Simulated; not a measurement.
# TaTl₆VS₈: field gradients at two levels of theory

Cell: a Materials Project structure (computed, not necessarily an observed phase), taken as it stands.

```cif
data_TaTl6VS8
_symmetry_space_group_name_H-M 'P-43m'
_symmetry_Int_Tables_number 215
_cell_length_a 7.7564
_cell_length_b 7.7564
_cell_length_c 7.7564
_cell_angle_alpha 90.000
_cell_angle_beta 90.000
_cell_angle_gamma 90.000
loop_
_atom_site_label
_atom_site_type_symbol
_atom_site_symmetry_multiplicity
_atom_site_Wyckoff_symbol
_atom_site_fract_x
_atom_site_fract_y
_atom_site_fract_z
Ta Ta 1 a 0.0000 0.0000 0.0000
V V 1 b 0.5000 0.5000 0.5000
Tl3 Tl 3 d 0.0000 0.0000 0.5000
Tl4 Tl 3 c 0.5000 0.5000 0.0000
S9 S 4 e 0.3384 0.3384 0.6616
S10 S 4 e 0.8298 0.8298 0.1702
```

One atom of each set is listed.

First run. All values are calculated (DFT, PBE, plane waves and PAW, scalar-relativistic, 420 eV cutoff, Γ-centred 4×4×4 k-points, Fermi–Dirac smearing 0.02 eV), not measured.

```
site  V_zz (10²¹ V/m²)     η
 Tl3            -13.56  0.00
 Tl4            -12.47  0.00
  S9             -1.79  0.00
 S10             -2.76  0.00
```

Second run. The same atoms and settings, except that the functional is r2SCAN and the cutoff is 500 eV.

Task: Given the first result, estimate the second.

Result: 

```json
{"site": "Tl3", "V_zz": "-13.53", "η": "0.00", "change of V_zz": "+0.03"}
{"site": "Tl4", "V_zz": "-12.61", "η": "0.00", "change of V_zz": "-0.14"}
{"site": "S9", "V_zz": "-0.99", "η": "0.00", "change of V_zz": "+0.80"}
{"site": "S10", "V_zz": "-2.23", "η": "0.00", "change of V_zz": "+0.53"}
```

The largest change of V_zz is on S9, from -1.79 to -0.99. In per cent, |V_zz| changes by 0 to +1 on Tl, -44 to -19 on S (all sites that start above 0.5). Sites without a gradient aren't listed.

Spin–orbit coupling is left out, which by the program's warning shifts gradients at and beside Tl by some per cent, and by up to a factor of two.

Time and hardware: of two timed runs behind this (inputs of 16 atoms), the shorter took 35 s of wall time and the longer 80 s, on one thread of Intel Xeon Platinum 8488C (Sapphire Rapids). Launch command: `dft run input.yaml --threads 1 --pin off --max-ram 2560MiB --backend cpu --events-out ev --progress --plain --runs-dir out`. The hosts were shared, and the program was a development build.
